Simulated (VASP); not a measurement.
Runs of VASP 6.6.1 on CsBr. Symmetry: Pm-3m, No. 221, cubic system. The conventional cell has a = 4.326 Å, b = 4.326 Å, c = 4.326 Å, α = 90.00°, β = 90.00°, γ = 90.00°. Around Cs (site symmetry m-3m) lie 8 Br at 3.75 Å. Br (site symmetry m-3m) is surrounded by 8 Cs at 3.75 Å. The cell comes from a database or a generator and needn't be the stable form of this composition.

```tsv
task	level	k mesh	grid for exact exchange (PRECFOCK)	exchange at q = 0	mesh quality	gap on the mesh (eV)	pressure (GPa)	relaxed volume (Å³/atom)
relaxation of cell and atoms	r2SCAN+D3(BJ)	6 × 6 × 6	-	-	not flagged	5.28	0.0	39.41
relaxation of cell and atoms	TPSSh	3 × 3 × 3	Normal	truncated	coarse	(b)	0.0	41.92
relaxation of cell and atoms	MS2	6 × 6 × 6	-	-	not flagged	5.21	0.0	-
relaxation of cell and atoms	r2SCAN	6 × 6 × 6	-	-	not flagged	(a)	0.0	-
```

Alike in all rows: potentials or basis VASP PAW PBE potentials, release 64 (Cs_sv, Br); no spin polarisation; cell relaxed; cutoff (eV) 600; smearing gaussian 0.05 eV.

Problem. Estimate the missing entries.

Solution. (a) 5.17; (b) 5.37.

Caveats: some runs use coarse meshes; the PAW data sets were made with another functional, which shifts forces and pressure a little; spin-orbit coupling is left out, which moves the levels of the heavy elements; the relaxation stopped at its first step, so nothing moved (some runs).

A k mesh can miss the band edges, and the runs leave out spin-orbit coupling on Br, Cs.

Wall time of the runs with 2 atoms in the input: r2SCAN cell relaxation, 58 s; MS2 cell relaxation, 76 s; r2SCAN+D3(BJ) cell relaxation, 1.9 min; TPSSh cell relaxation, 5.6 min. They ran on one MPI rank of Intel Xeon Platinum 8488C (Sapphire Rapids). Launch command: `mpirun -np 1 vasp_std > vasp.out`. This isn't a like-for-like benchmark. The hosts were shared with other jobs.
